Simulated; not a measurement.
# AgAu: the effect of functional

Crystal: AgAu.

```
Au Ag
1.0
     2.87525    0.00000    0.00000
    -1.43762    2.49004    0.00000
     0.00000    0.00000    4.60102
Au Ag
1 1
Direct
  0.66667 0.33333 0.00000
  0.00000 0.00000 0.50000
```

The cell comes from a database or a generator and needn't be the stable form of this composition.

The cell isn't the ideal one: volume scaled by 0.94.

Alike in all runs:

```yaml
Program: an electronic-structure code
Task: single point
Potentials_or_basis: built-in PAW
k_mesh: 10 × 10 × 6
Occupations: fermi-dirac, width 0.05 eV
Spin: no spin polarisation
```

```tsv
functional	cutoff	pressure (GPa)
LDA	420 eV (not typed: the program's choice for these potentials)	-1.4
PBEsol	420 eV (not typed: the program's choice for these potentials)	3.6
r2SCAN	500 eV (not typed: the program's choice for these potentials)	?
```

Question: What does the run with functional r2SCAN give?

Answer: Pressure 8.7 GPa.

Caveats: the PAW data sets come from PBE, with cores solved anew for the run's functional, which leaves a small shift of forces and pressure.

Runs at the PBE level aren't shown here.

Wall time of the runs with 2 atoms in the input: PBEsol single point, 2.8 s; LDA single point, 3 s; r2SCAN single point, 7.8 s. They ran on one thread of Intel Xeon at 2.3 GHz. This isn't a like-for-like benchmark. The hosts were shared, and the program was a development build.
